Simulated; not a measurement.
A (101) slab of Al$_{3}$Ru$_{2}$ (I4/mmm (No. 139)), 20 planes, outer planes Ru (top) and Al (bottom), with 20 atoms (Al12Ru8) in a surface cell of A = 22.782 Å², as cut from the bulk:

```xyz
20
Lattice="3.1016 0.0000 0.0000 -1.5508 7.3454 0.0000 0.0000 0.0000 26.5199" Properties=species:S:1:pos:R:3 pbc="T T T"
Al    0.0000    3.3763    7.5000
Al    0.0000    0.6548    8.0878
Al    1.5508    5.2787    8.6756
Ru    1.5508    2.4698    9.2823
Ru    0.0000    6.8400    9.9250
Al    0.0000    4.0311   10.5317
Al    0.0000    1.3096   11.1195
Al    1.5508    5.9335   11.7073
Ru    1.5508    3.1246   12.3140
Ru    1.5508    0.1494   12.9566
Al    0.0000    4.6859   13.5633
Al    0.0000    1.9644   14.1511
Al    1.5508    6.5883   14.7389
Ru    1.5508    3.7795   15.3456
Ru    1.5508    0.8042   15.9883
Al    0.0000    5.3407   16.5950
Al    0.0000    2.6193   17.1828
Al    1.5508    7.2431   17.7706
Ru    1.5508    4.4343   18.3773
Ru    1.5508    1.4591   19.0199
```

Method: DFT PBE, scalar-relativistic, plane waves, PAW. Plane waves to 420 eV, a k mesh through Γ of 11×5×1 on the computed 20-atom cell and Gaussian smearing (0.10 eV); no spin polarisation. The cell repeats along c with a dipole correction in the vacuum.

Against the same 20 atoms in the bulk, the slab as cut lies 8.737 eV higher and the relaxed slab 7.933 eV higher.

Problem. Work out the surface energy before and after relaxation.

Solution. The slab has two faces, so γ = (E_slab − N·E_bulk)/(2A), the mean of both. As cut: 8.737/(2 × 22.782) = 0.1918 eV/Å², and 1 eV/Å² = 16.02 J/m², so γ = 3.07 J/m². Relaxed: 7.933/(2 × 22.782) = 0.1741 eV/Å² = 2.79 J/m². Relaxation recovers 9 % of the cost of cutting.

Problem. What is the ideal work of this cut, per area?

Solution. Griffith's ideal work is 2γ: 6.14 J/m² if the new faces stay rigid, 5.58 J/m² if they relax. Other cuts parallel to this plane can cost less. One thickness was run, 20 planes, so γ can still shift with it.

Wall-clock times, where recorded: PBE single point (2 runs, 5 to 20 atoms), 23 to 74 s each; PBE cell relaxation (5 atoms), 54 s; PBE relaxation (20 atoms), 5.4 min. They ran on 2 threads of various AMD EPYC and Intel Xeon processors. Launch command: `dft run input.yaml --threads 2 --pin off --max-ram 5120MiB --backend cpu --events-out ev --progress --plain --runs-dir out`. This isn't a like-for-like benchmark. The hosts were shared, so the times are rough. The program was a development build.
